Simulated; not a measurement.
# A run on NbAs2 that went wrong

Intended: NbAs2, PBEsol, plane waves and PAW. The input:

```yaml
crystal:
  lattice:
    - [4.6785, -1.69115, 0.0]
    - [4.6785, 1.69115, 0.0]
    - [-3.83223, 0.0, 6.78449]
  atoms:
    - { symbol: Nb, position: [0.8444, 0.8444, 0.3044] }
    - { symbol: Nb, position: [0.1556, 0.1556, 0.6956] }
    - { symbol: As, position: [0.0729, 0.2069, 0.0257] }
    - { symbol: As, position: [0.7931, 0.9271, 0.9743] }
    - { symbol: As, position: [0.6068, 0.5828, 0.3928] }
    - { symbol: As, position: [0.4172, 0.3932, 0.6072] }
basis:
  ecutwfc: 420
kpoints:
  mp_grid: { grid: [12, 12, 6] }
hamiltonian:
  xc: pbesol
scf:
  occupations: { method: gaussian, width: 0.1 }
  max_iter: 12
  convergence: { dr2_threshold: "1e-19 eV" }
output:
  forces: true
  stress: true
  eigenvalues: true
```

Command:

```bash
dft run input.yaml --threads 1 --pin off --max-ram 2560MiB --backend cpu --events-out ev --progress --plain --runs-dir out
```

From the log (HF is the Harris–Foulkes energy, dr2 the density residual in eV):

```text
Pseudopotential: Nb, paw, valence charge 13, recommended cutoff 420 eV (normal)
Pseudopotential: As, paw, valence charge 15, recommended cutoff 420 eV (normal)
Crystal: 6 atoms, lattice volume = 107.358 Å³
Basis set: ecut = 420 eV, 2119 PW (Γ), exchange–correlation on 72×72×108 points (8 copies of the dense FFT grid, shifted against one another)
Bands: 52, of which v1, the nominal top of the filled ones, is band 43 counted from 1 (42 counted from 0)
Symmetry: 2 space group operations
Space group: C2 (ITA 5), of the structure as read, at distance tolerance 4.8e-5 Å
k-points: 242 of 864 (time reversal used)
PAW frozen core: Nb, regenerated for the run's functional, and the local potential with it (the file was generated under x = pbe(κ = 0.804, μ = 0.2195), c = pbe(β = 0.0667))
PAW frozen core: As, regenerated for the run's functional, and the local potential with it (the file was generated under x = pbe(κ = 0.804, μ = 0.2195), c = pbe(β = 0.0667))
Initial density: superposition of atomic densities, corrected by the library's trained network
SCF iter   1: HF=-28246.298793 eV  Δρ=5.31e-3  dr2=1.70e-2
SCF iter   2: HF=-28246.297580 eV  Δρ=3.11e-3  dr2=6.21e-3
SCF iter   3: HF=-28246.298018 eV  Δρ=4.32e-4  dr2=1.75e-4
SCF iter   4: HF=-28246.297981 eV  Δρ=1.64e-4  dr2=3.60e-5
   ...
SCF iter  10: HF=-28246.298076 eV  Δρ=1.13e-7  dr2=2.13e-11
SCF iter  11: HF=-28246.298076 eV  Δρ=3.16e-8  dr2=2.26e-12
SCF iter  12: HF=-28246.298076 eV  Δρ=8.19e-9  dr2=2.68e-13
Error: did not converge after 12 iterations: dr2 = 2.68e-13 (threshold 1.00e-19), under the density mixer `msr1`, which `scf.mixing.algorithm: auto` chose by the deck's other keys (type `scf.mixing.algorithm: msr1` to keep it); raise `scf.max_iter`, which need not help a stalled SCF …
```

Problem. What is the cause?
A. Lattice vectors in bohr read as angstrom
B. An atom left out of the cell, with fixed occupations
C. A smearing that washes the moments out
D. An SCF threshold too tight for the iterations allowed
E. Starting moments without spin polarisation

Solution. D. The residual can't fall so far within the iterations allowed. The cure is the default threshold.

The change to the input:

```diff
 scf:
-  max_iter: 12
-  convergence: { dr2_threshold: "1e-19 eV" }
```

Result of the mended run: a pressure of -0.34 GPa, a largest force of 1.017 eV/Å, no gap.

Time of the mended run: 110 s on 1 thread of Intel(R) Xeon(R) Platinum 8375C CPU @ 2.90GHz (Ice Lake), on a shared host, peak memory 1.1 GiB.